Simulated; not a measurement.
This script for an equation of state with a fit of Rb₂Te, space group Fm-3m with the DFT code, driven from Python holds a mistake.

Script `run_eos.py`:
```python
"""Energy against volume for Rb2Te, with a fit."""

import warnings

import dft as az
from ase.eos import EquationOfState
from ase.units import GPa
import numpy as np

vectors0 = np.array([
    [0.0, 4.2811, 4.2811],
    [4.2811, 0.0, 4.2811],
    [4.2811, 4.2811, 0.0],
])
sites = [
    ("Rb", (0.25, 0.25, 0.25)),
    ("Rb", (0.75, 0.75, 0.75)),
    ("Te", (0.0, 0.0, 0.0)),
]


def on_lattice(cell):
    crystal = az.Crystal(lattice=az.Lattice.of(cell))
    for symbol, position in sites:
        crystal = crystal.atom(symbol, position)
    return crystal


def main() -> None:
    warnings.simplefilter("ignore", az.DeckWarning)

    # scale the volume, keep shape and fractions
    volumes, energies, pressures = [], [], []
    for scale in np.linspace(0.88, 1.12, 7):
        cell = vectors0 * scale ** (1 / 3)
        calculation = (
            on_lattice(cell).calculation()
            .basis(510)
            .functional("pbe")
            .scf(tolerance=1e-07)
            .occupations("Fixed")
            .hubbard("Te", "f", u_eff=4.0)
            .kpoints(4, 4, 4)
            .stress()
        )
        data = calculation.run(threads=1).report
        volumes.append(abs(np.linalg.det(cell)) / len(sites))
        energies.append(data["free_energy_ev"] / len(sites))
        pressures.append(np.trace(data["stress_gpa"]) / 3)
        print(f"V = {volumes[-1]:8.4f} A^3/atom  F = {energies[-1]:.5f} eV/atom  P = {pressures[-1]:8.3f} GPa")

    eos = EquationOfState(volumes, energies, eos="vinet")
    v0, e0, bulk = eos.fit()
    print(f"V0 = {v0:.4f} A^3/atom, E0 = {e0:.5f} eV/atom, B = {bulk / GPa:.1f} GPa")
    eos.plot("eos.png")


if __name__ == "__main__":
    main()
```

```console
$ python run_eos.py
Traceback (most recent call last):
  File "run_eos.py", line 59, in <module>
    main()
    ~~~~^^
  File "run_eos.py", line 46, in main
    data = calculation.run(threads=1).report
           ~~~~~~~~~~~~~~~^^^^^^^^^^^
  ...
dft.RefusalError: inconsistent input (hamiltonian.hubbard.sites[].l, hamiltonian.hubbard.sites[].shell): the file of Te doesn't list 4f, and it can't be added: PBE doesn't bind the shell 4f of the free atom, whose level lies at +1.11 eV. Type an atom or ion with it (hamiltonian.pseudopotentials.projection_atoms), take another file or name another shell
$ echo $?
1
```
(Library frames cut from the traceback.)

Find the fault and give the corrected script.

The fault: a Hubbard U is put on a shell that the element's potential lacks. The change:

`run_eos.py`:
```python
"""Energy against volume for Rb2Te, with a fit."""

import warnings

import dft as az
from ase.eos import EquationOfState
from ase.units import GPa
import numpy as np

vectors0 = np.array([
    [0.0, 4.2811, 4.2811],
    [4.2811, 0.0, 4.2811],
    [4.2811, 4.2811, 0.0],
])
sites = [
    ("Rb", (0.25, 0.25, 0.25)),
    ("Rb", (0.75, 0.75, 0.75)),
    ("Te", (0.0, 0.0, 0.0)),
]


def on_lattice(cell):
    crystal = az.Crystal(lattice=az.Lattice.of(cell))
    for symbol, position in sites:
        crystal = crystal.atom(symbol, position)
    return crystal


def main() -> None:
    warnings.simplefilter("ignore", az.DeckWarning)

    # scale the volume, keep shape and fractions
    volumes, energies, pressures = [], [], []
    for scale in np.linspace(0.88, 1.12, 7):
        cell = vectors0 * scale ** (1 / 3)
        calculation = (
            on_lattice(cell).calculation()
            .basis(510)
            .functional("pbe")
            .scf(tolerance=1e-07)
            .occupations("Fixed")
            .kpoints(4, 4, 4)
            .stress()
        )
        data = calculation.run(threads=1).report
        volumes.append(abs(np.linalg.det(cell)) / len(sites))
        energies.append(data["free_energy_ev"] / len(sites))
        pressures.append(np.trace(data["stress_gpa"]) / 3)
        print(f"V = {volumes[-1]:8.4f} A^3/atom  F = {energies[-1]:.5f} eV/atom  P = {pressures[-1]:8.3f} GPa")

    eos = EquationOfState(volumes, energies, eos="vinet")
    v0, e0, bulk = eos.fit()
    print(f"V0 = {v0:.4f} A^3/atom, E0 = {e0:.5f} eV/atom, B = {bulk / GPa:.1f} GPa")
    eos.plot("eos.png")


if __name__ == "__main__":
    main()
```

The mended script runs so:

`python run_eos.py` gives:
```text
V =  46.0318 A^3/atom  F = -4505.85366 eV/atom  P =    2.222 GPa
V =  48.1241 A^3/atom  F = -4505.87698 eV/atom  P =    1.381 GPa
V =  50.2165 A^3/atom  F = -4505.89046 eV/atom  P =    0.707 GPa
V =  52.3088 A^3/atom  F = -4505.89603 eV/atom  P =    0.165 GPa
V =  54.4012 A^3/atom  F = -4505.89522 eV/atom  P =   -0.272 GPa
V =  56.4935 A^3/atom  F = -4505.88929 eV/atom  P =   -0.624 GPa
V =  58.5859 A^3/atom  F = -4505.87923 eV/atom  P =   -0.908 GPa
V0 = 53.0445 A^3/atom, E0 = -4505.89641 eV/atom, B = 11.4 GPa
```

Reading the output:
- Absolute energies stand on the zero of these potentials, so only differences at equal settings mean something.
- The program warned that this SCF threshold is loose for forces or stresses.
- Pressure is positive in compression.
- The structure comes from a database of computed cells and needn't be a stable or known phase.
- The script silences the warnings on its input, which a real study should read.
- Cost: roughly 10 core-seconds.

(Lines on the test bed's own set-up are left out of the output.)
